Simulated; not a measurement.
Write the native input for the program that does the following.

| Quantity | Value |
| --- | --- |
| Task | single point |
| Functional | PBEsol |
| Potentials or basis | built-in PAW |
| Cutoff | 420 eV (not typed: the program's choice for these potentials) |
| k mesh | 11 × 11 × 11 |
| Occupations | fermi-dirac, width 0.05 eV |
| Spin | no spin polarisation |

The system is PdPt.

```xyz
2
Lattice="1.3834 0.7987 4.5604 -1.3834 0.7987 4.5604 0.0000 -1.5974 4.5604" Properties=species:S:1:pos:R:3 pbc="T T T"
Pt    0.0033   -0.0074    6.8658
Pd   -0.0315   -0.0075    0.0033
```

The cell comes from a database or a generator and needn't be the stable form of this composition.

The cell isn't the ideal one: atoms moved at random, drawn with an rms of 0.05 Å.

One way to write it, as run:

input.yaml

```yaml
crystal:
  lattice:
    - [1.3834012978, 0.7987071117, 4.5603668681]
    - [-1.3834012978, 0.7987071117, 4.5603668681]
    - [0.0, -1.5974142234, 4.5603668681]
  atoms:
    - { symbol: Pt, position: [0.501491, 0.499101, 0.504946] }
    - { symbol: Pd, position: [-0.012713, 0.01005, 0.003389] }
hamiltonian:
  xc: pbesol
  pseudopotentials: { kind: paw }
kpoints:
  mp_grid: { grid: [11, 11, 11] }
scf:
  occupations: { method: fermi_dirac, width: 0.05 }
output:
  forces: true
  stress: true
  eigenvalues: true
  write_density: true
  write_potential: true
  elf: true
  volumetric_format: npy
```

Potentials or basis: built-in PAW.

Command:

```bash
$ dft run input.yaml --threads 2 --pin off --max-ram 5632MiB --backend cpu --events-out ev --progress --plain --runs-dir out
```

Results of the run:

```json
{
  "Pressure": "-5.7 GPa",
  "Largest force": "0.249 eV/Å",
  "Band gap on the k mesh": "none (metal or under the smearing width)"
}
```

Caveat: the PAW data sets come from PBE, with cores solved anew for the run's functional, which leaves a small shift of forces and pressure.

Wall time 11 s on 2 threads of Intel(R) Xeon(R) 6975P-C (Granite Rapids) (shared host), peak memory 0.73 GiB.
